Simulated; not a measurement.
## RbAu: do energies and stresses tell the same story?

Level of theory: DFT LDA, scalar-relativistic, plane waves, PAW.

Cutoff 420 eV; k points 12×12×12 on the computed 2-atom cell (Γ-centred); Gaussian smearing, width 0.10 eV; no spin polarisation.

Relaxed cell: Pm-3m, a = 3.902 Å, b = 3.902 Å, c = 3.902 Å, α = 90.00°, β = 90.00°, γ = 90.00°, 2 atoms in the primitive cell.

Energies at zero smearing and pressures from the stress tensor, at volumes with shape and atoms relaxed:
```
V (Å³/atom) E − E(first) (meV/atom) P (GPa)
     27.931                     0.00     1.63
     28.822                    -6.51     0.73
     29.714                    -8.47    -0.01
     30.605                    -6.63    -0.63
     31.497                    -1.64    -1.15
```

**Question.** Check P = −dE/dV between neighbouring volumes, and get the bulk modulus from the pressures alone.

**Answer.** With 1 eV/Å³ = 160.2 GPa:
```
middle V (Å³/atom)  −ΔE/ΔV (GPa) mean P (GPa)
            28.377         1.171         1.183
            29.268         0.351         0.361
            30.159        -0.330        -0.322
            31.051        -0.896        -0.889
```

The two differ by 0.01 GPa at most. The mean of two end pressures misses the average over a step by about ΔV² P″/12, up to 0.01 GPa here; with that taken off 0.00 GPa remains. Around V = 29.714 Å³/atom, the two neighbours give B = −V ΔP/ΔV = 29.714 × 1.37 / 1.783 = 22.8 GPa, against B0 = 22.7 GPa from the Birch–Murnaghan fit of the energies.

Spin–orbit coupling is left out, which can shift energies with elements as heavy as these.

Wall-clock times with 2 atoms in the input, where recorded: LDA single point (8 runs), 2.1 to 23 s each; LDA cell relaxation, 11 s. They ran on one thread of Arm Neoverse V1 or Intel Xeon 6975P-C (Granite Rapids). Launch command: `dft run input.yaml --threads 1 --pin off --max-ram 2560MiB --backend cpu --events-out ev --progress --plain --runs-dir out`. Each time covers all that its run computed. The hosts were shared with other jobs. The program was a development build.
